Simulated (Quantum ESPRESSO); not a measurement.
# SnS2 (P6_3mc) in Quantum ESPRESSO: reference runs

Reference runs on SnS2: the cell as given.

Program: Quantum ESPRESSO 7.5. These are calculated values, not measurements. Logs are shortened: lines on timing, memory, paths and dates and some standing lists are left out, and cuts for length are marked.

**1. The structure**

Symmetry: P6_3mc, No. 186, hexagonal system. Conventional cell: a = 3.676 Å, b = 3.676 Å, c = 12.339 Å, α = 90.00°, β = 90.00°, γ = 120.00°. Sn (site symmetry 3m) is surrounded by 6 S at 2.58 Å. S (site symmetry 3m) is surrounded by 3 Sn at 2.58 Å. Around S (site symmetry 3m) lie 3 Sn at 2.58 Å.

Measurements of this composition are mostly on another form, of space group No. 164.

**2. Single point, PBEsol**

Contents of pw.in:

```
&CONTROL
  calculation = 'scf'
  prefix = 'pwscf'
  outdir = './tmp'
  pseudo_dir = './pseudo'
  tprnfor = .true.
  tstress = .true.
  disk_io = 'low'
/
&SYSTEM
  ibrav = 0
  celldm(1) = 8
  nat = 6
  ntyp = 2
  ecutwfc = 68
  ecutrho = 544
  nbnd = 36
  occupations = 'smearing'
  smearing = 'fd'
  degauss = 0.00367493
/
&ELECTRONS
  conv_thr = 1.2d-09
  electron_maxstep = 120
  mixing_beta = 0.5
/
ATOMIC_SPECIES
Sn   118.7100 sn_pbesol_v1.4.uspp.F.UPF
S     32.0600 s_pbesol_v1.4.uspp.F.UPF
CELL_PARAMETERS alat
  0.8682929850256   0.0000000000000   0.0000000000000
 -0.4341464925010   0.7519637829518   0.0000000000000
  0.0000000000000   0.0000000000000   2.9146541947036
ATOMIC_POSITIONS crystal
Sn     0.6666666667    0.3333333333    0.1250100700
Sn     0.3333333333    0.6666666667    0.6250100700
S      0.0000000000    0.0000000000    0.5065878100
S      0.0000000000    0.0000000000    0.0065878100
S      0.3333333333    0.6666666667    0.2434041200
S      0.6666666667    0.3333333333    0.7434041200
K_POINTS automatic
8 8 3 0 0 0
```

Contents of pp_density.in:

```
&INPUTPP
  prefix = 'pwscf'
  outdir = './tmp'
  filplot = 'density.dat'
  plot_num = 0
/
&PLOT
  nfile = 1
  filepp(1) = 'density.dat'
  iflag = 3
  output_format = 6
  fileout = 'density.cube'
/
```

Contents of pp_potential.in:

```
&INPUTPP
  prefix = 'pwscf'
  outdir = './tmp'
  filplot = 'potential.dat'
  plot_num = 11
/
&PLOT
  nfile = 1
  filepp(1) = 'potential.dat'
  iflag = 3
  output_format = 6
  fileout = 'potential.cube'
/
```

Potentials or basis: GBRV 1.5 PBEsol.

Command:

```console
> OMP_NUM_THREADS=1 mpirun -n 2 pw.x -nk 2 -in pw.in > pw.out
> OMP_NUM_THREADS=1 mpirun -n 1 pp.x -in pp_density.in > pp_density.out
> OMP_NUM_THREADS=1 mpirun -n 1 pp.x -in pp_potential.in > pp_potential.out
```

pw.out:

```text
This program is part of the open-source Quantum ESPRESSO suite
     for quantum simulation of materials; please cite
         "P. Giannozzi et al., J. Phys.:Condens. Matter 21 395502 (2009);
         "P. Giannozzi et al., J. Phys.:Condens. Matter 29 465901 (2017);
         "P. Giannozzi et al., J. Chem. Phys. 152 154105 (2020);
     in publications or presentations arising from this work. More details at

     Message from routine setup:
     using ibrav=0 with symmetry is DISCOURAGED, use correct ibrav instead

     K-points division:     npool     =       2
     Subspace diagonalization in iterative solution of the eigenvalue problem:
     a serial algorithm will be used

     G-vector sticks info
     --------------------
     sticks:   dense  smooth     PW     G-vecs:    dense   smooth      PW
     Sum        1801     913    253               208853    73827   11333

     Using Slab Decomposition

     bravais-lattice index     =            0
     lattice parameter (alat)  =       8.0000  a.u.
     unit-cell volume          =     974.3617 (a.u.)^3
     number of atoms/cell      =            6
     number of atomic types    =            2
     number of electrons       =        52.00
     number of Kohn-Sham states=           36
     kinetic-energy cutoff     =      68.0000  Ry
     charge density cutoff     =     544.0000  Ry
     scf convergence threshold =      1.2E-09
     mixing beta               =       0.5000
     number of iterations used =            8  plain     mixing
     Exchange-correlation= SLA  PW   PSX  PSC
                           (   1   4  10   8   0   0   0)

     celldm(1)=   8.000000  celldm(2)=   0.000000  celldm(3)=   0.000000
     celldm(4)=   0.000000  celldm(5)=   0.000000  celldm(6)=   0.000000

     crystal axes: (cart. coord. in units of alat)
               a(1) = (   0.868293   0.000000   0.000000 )
               a(2) = (  -0.434146   0.751964   0.000000 )
               a(3) = (   0.000000   0.000000   2.914654 )

     reciprocal axes: (cart. coord. in units 2 pi/alat)
               b(1) = (  1.151685  0.664926 -0.000000 )
               b(2) = (  0.000000  1.329851  0.000000 )
               b(3) = (  0.000000 -0.000000  0.343094 )

     PseudoPot. # 1 for Sn read from file:
     sn_pbesol_v1.4.uspp.F.UPF
     Pseudo is Ultrasoft + core correction, Zval = 14.0
     Generated by new atomic code, or converted to UPF format
     Using radial grid of  891 points,  6 beta functions with:
                l(1) =   0
                l(2) =   0
                l(3) =   1
                l(4) =   1
                l(5) =   2
                l(6) =   2
     Q(r) pseudized with  8 coefficients,  rinner =    1.350   1.350   1.350
                                                       1.350   1.350

     PseudoPot. # 2 for S  read from file:
     s_pbesol_v1.4.uspp.F.UPF
     Pseudo is Ultrasoft + core correction, Zval =  6.0
     Generated by new atomic code, or converted to UPF format
     Using radial grid of  907 points,  6 beta functions with:
                l(1) =   0
                l(2) =   0
                l(3) =   1
                l(4) =   1
                l(5) =   2
                l(6) =   2
     Q(r) pseudized with  8 coefficients,  rinner =    1.300   1.300   1.300
                                                       1.300   1.300

     atomic species   valence    mass     pseudopotential
     Sn               14.00   118.71000     Sn( 1.00)
     S                 6.00    32.06000     S ( 1.00)

     12 Sym. Ops. (no inversion) found ( 6 have fractional translation)

   Cartesian axes

     site n.     atom                  positions (alat units)
         1        Sn     tau(   1) = (   0.4341465   0.2506546   0.3643611  )
         2        Sn     tau(   2) = (  -0.0000000   0.5013092   1.8216882  )
         3        S      tau(   3) = (   0.0000000   0.0000000   1.4765283  )
         4        S      tau(   4) = (   0.0000000   0.0000000   0.0192012  )
         5        S      tau(   5) = (  -0.0000000   0.5013092   0.7094388  )
         6        S      tau(   6) = (   0.4341465   0.2506546   2.1667659  )

     number of k points=    20  Fermi-Dirac smearing, width (Ry)=  0.0037
                       cart. coord. in units 2pi/alat
        k(    1) = (   0.0000000   0.0000000   0.0000000), wk =   0.0104167
        k(    2) = (   0.0000000   0.0000000   0.1143646), wk =   0.0208333
        k(    3) = (   0.0000000   0.1662314   0.0000000), wk =   0.0625000
        k(    4) = (   0.0000000   0.1662314   0.1143646), wk =   0.1250000
        k(    5) = (   0.0000000   0.3324628   0.0000000), wk =   0.0625000
        k(    6) = (   0.0000000   0.3324628   0.1143646), wk =   0.1250000
[... 12 lines left out ...]
        k(   19) = (   0.2879212   0.6649256   0.0000000), wk =   0.0625000
        k(   20) = (   0.2879212   0.6649256   0.1143646), wk =   0.1250000

     Dense  grid:   208853 G-vectors     FFT dimensions: (  54,  54, 180)

     Smooth grid:    73827 G-vectors     FFT dimensions: (  40,  40, 128)

     Initial potential from superposition of free atoms

     starting charge      49.9998, renormalised to      52.0000
     Starting wfcs are   34 randomized atomic wfcs +    2 random wfcs

     Self-consistent Calculation

     iteration #  1     ecut=    68.00 Ry     beta= 0.50
     Davidson diagonalization with overlap
     ethr =  1.00E-02,  avg # of iterations =  6.8

     total energy              =    -413.77649058 Ry
     estimated scf accuracy    <       1.04737784 Ry

     iteration #  2     ecut=    68.00 Ry     beta= 0.50
     Davidson diagonalization with overlap
     ethr =  2.01E-03,  avg # of iterations =  2.0

     total energy              =    -414.02461624 Ry
     estimated scf accuracy    <       0.18258161 Ry

     iteration #  3     ecut=    68.00 Ry     beta= 0.50
     Davidson diagonalization with overlap
     ethr =  3.51E-04,  avg # of iterations =  4.0
[... 50 lines left out ...]
     total energy              =    -414.06691715 Ry
     estimated scf accuracy    <       0.00000015 Ry

     iteration # 11     ecut=    68.00 Ry     beta= 0.50
     Davidson diagonalization with overlap
     ethr =  1.93E-10,  avg # of iterations =  3.0

     total energy              =    -414.06691720 Ry
     estimated scf accuracy    <       0.00000002 Ry

     iteration # 12     ecut=    68.00 Ry     beta= 0.50
     Davidson diagonalization with overlap
     ethr =  2.95E-11,  avg # of iterations =  2.0

     End of self-consistent calculation

          k = 0.0000 0.0000 0.0000 (  9163 PWs)   bands (ev):

   -15.2152 -15.2152 -15.2152 -15.2152 -15.1750 -15.1750 -15.1482 -15.1482
   -15.1482 -15.1482  -8.0204  -7.9249  -6.2639  -6.0502   0.2656   0.9798
     4.0228   4.9378   4.9378   5.0003   5.0003   5.3204   5.3204   5.3942
     5.3942   5.4901   7.4493   8.4270   9.1259   9.2079  10.7888  10.7888
    10.8646  10.8646  14.1595  14.5334

          k = 0.0000 0.0000 0.1144 (  9205 PWs)   bands (ev):

   -15.2152 -15.2152 -15.2152 -15.2152 -15.1750 -15.1750 -15.1482 -15.1482
   -15.1482 -15.1482  -7.9981  -7.9505  -6.2097  -6.1030   0.4192   0.7700
     4.3653   4.9514   4.9514   4.9823   4.9823   5.0689   5.3412   5.3412
     5.3777   5.3777   7.7746   8.2398   9.1457   9.1866  10.8079  10.8079
    10.8458  10.8458  14.1899  14.3191

          k = 0.0000 0.1662 0.0000 (  9196 PWs)   bands (ev):
[... 33 lines left out ...]
   -15.2801 -15.2800 -15.1859 -15.1859 -15.1798 -15.1798 -15.1272 -15.1271
   -15.1223 -15.1223  -6.6417  -6.5637  -5.5496  -5.4392  -0.8348  -0.7793
     1.4123   1.5577   3.1358   3.3177   3.4053   3.7141   4.7424   5.1871
     5.3119   5.3771   7.1761   7.4448  10.1254  10.4730  11.4776  11.8913
    12.0265  12.3398  12.3574  12.7349

          k = 0.0000 0.4987 0.1144 (  9239 PWs)   bands (ev):

   -15.2801 -15.2801 -15.1859 -15.1859 -15.1798 -15.1798 -15.1272 -15.1271
   -15.1223 -15.1223  -6.6235  -6.5846  -5.5206  -5.4655  -0.8217  -0.7940
     1.4460   1.5196   3.2595   3.3383   3.3821   3.5447   4.8955   5.1785
     5.2353   5.3302   7.2654   7.4070  10.1903  10.3660  11.5853  11.8777
    11.9972  12.2208  12.4575  12.5953

          k = 0.0000-0.6649 0.0000 (  9246 PWs)   bands (ev):

   -15.2922 -15.2921 -15.1854 -15.1853 -15.1841 -15.1841 -15.1191 -15.1191
   -15.1133 -15.1133  -6.1338  -6.0822  -5.5675  -5.5050  -1.2996  -1.2587
     1.0616   1.1898   3.1385   3.2264   3.3072   3.5505   4.8281   5.1240
     5.2431   5.3251   6.8671   7.1576  10.0333  10.3128  11.4740  11.6392
    11.8658  12.0763  12.4079  12.5851

          k = 0.0000-0.6649 0.1144 (  9258 PWs)   bands (ev):

   -15.2922 -15.2921 -15.1854 -15.1853 -15.1841 -15.1841 -15.1191 -15.1191
   -15.1133 -15.1133  -6.1218  -6.0962  -5.5509  -5.5198  -1.2884  -1.2679
     1.0843   1.1480   3.1592   3.2031   3.3977   3.5285   4.8632   5.0782
     5.1747   5.2751   6.9899   7.1389  10.0782  10.2061  11.4936  11.6709
    11.9915  12.2351  12.2611  12.3767

          k = 0.1440 0.2493 0.0000 (  9203 PWs)   bands (ev):

   -15.2393 -15.2392 -15.2002 -15.2002 -15.1609 -15.1608 -15.1584 -15.1583
   -15.1404 -15.1404  -7.5145  -7.4220  -5.9139  -5.7277   0.1703   0.4316
     2.9351   3.0257   3.1125   3.4286   4.3713   4.6313   4.8869   4.9462
     5.0581   5.5505   8.4129   8.5111  10.6111  10.6517  10.7869  11.6111
    11.7214  11.8299  12.8606  13.0561

          k = 0.1440 0.2493 0.1144 (  9218 PWs)   bands (ev):

   -15.2393 -15.2392 -15.2002 -15.2002 -15.1609 -15.1609 -15.1584 -15.1584
   -15.1404 -15.1404  -7.4929  -7.4468  -5.8662  -5.7733   0.2360   0.3667
     2.9583   3.0028   3.1615   3.3104   4.5097   4.6345   4.8581   4.8838
     5.1891   5.4346   8.4377   8.4866  10.5922  10.6238  10.9531  11.2931
    11.8639  11.8715  12.9554  13.0533
[... 51 lines left out ...]
   -15.2567 -15.2566 -15.2202 -15.2201 -15.1595 -15.1595 -15.1349 -15.1349
   -15.1238 -15.1238  -5.7876  -5.7590  -5.5043  -5.4775  -1.4541  -1.4462
     1.5790   1.6484   1.9693   2.0932   2.5706   2.7873   4.4550   4.7424
     5.0234   5.1957   8.1464   8.1669  11.1388  11.2753  11.8107  12.2054
    12.7621  12.8112  13.0137  13.4822

          k = 0.2879 0.6649 0.1144 (  9253 PWs)   bands (ev):

   -15.2567 -15.2567 -15.2202 -15.2201 -15.1595 -15.1595 -15.1349 -15.1349
   -15.1238 -15.1237  -5.7809  -5.7666  -5.4971  -5.4837  -1.4521  -1.4482
     1.6133   1.6514   1.9693   2.0316   2.6197   2.7313   4.5877   4.7591
     5.0244   5.0803   8.1254   8.1293  11.3252  11.4311  11.7810  11.9320
    12.7214  12.7250  13.1745  13.5235

     the Fermi energy is     6.2603 ev

!    total energy              =    -414.06691721 Ry
     estimated scf accuracy    <          5.3E-10 Ry
     smearing contrib. (-TS)   =      -0.00000002 Ry
     internal energy E=F+TS    =    -414.06691718 Ry

     The total energy is F=E-TS. E is the sum of the following terms:
     one-electron contribution =    -206.32489261 Ry
     hartree contribution      =     131.61883985 Ry
     xc contribution           =    -118.64346043 Ry
     ewald contribution        =    -220.71740399 Ry

     convergence has been achieved in  12 iterations

     Forces acting on atoms (cartesian axes, Ry/au):

     atom    1 type  1   force =     0.00000000    0.00000000    0.00003406
     atom    2 type  1   force =    -0.00000000    0.00000000    0.00003406
     atom    3 type  2   force =    -0.00000000    0.00000000   -0.00186516
     atom    4 type  2   force =     0.00000000   -0.00000000   -0.00186516
     atom    5 type  2   force =     0.00000000    0.00000000    0.00183110
     atom    6 type  2   force =     0.00000000   -0.00000000    0.00183110

     Total force =     0.003697     Total SCF correction =     0.000061

     Computing stress (Cartesian axis) and pressure

          total   stress  (Ry/bohr**3)                   (kbar)     P=       -6.61
  -0.00006774   0.00000000   0.00000000           -9.96        0.00        0.00
   0.00000000  -0.00006774   0.00000000            0.00       -9.96        0.00
   0.00000000   0.00000000   0.00000063            0.00        0.00        0.09

=------------------------------------------------------------------------------=
   JOB DONE.
=------------------------------------------------------------------------------=
```

Run time: 4.7 min. Hardware: 2 MPI ranks of AMD EPYC, shared host; peak memory 1 GiB.

Results:

```yaml
Free_energy: -5633.6674 eV
Pressure: -0.7 GPa
Largest_force: 0.048 eV/Å
Band_gap_on_the_k_mesh: 1.32 eV, indirect (least direct gap 1.54 eV)
```

Forces in eV/Å, atoms in the order of the input:
```
Sn   0.000  0.000  0.001
Sn   0.000  0.000  0.001
S    0.000  0.000 -0.048
S    0.000  0.000 -0.048
S    0.000  0.000  0.047
S    0.000  0.000  0.047
```

Caveat: spin-orbit coupling is left out, which moves the levels of the heavy elements; an odd mesh through Γ misses points on the zone boundary, where band edges often lie; this functional lacks dispersion, which binds the layers, so the pressure and a relaxed spacing across them are unreliable.
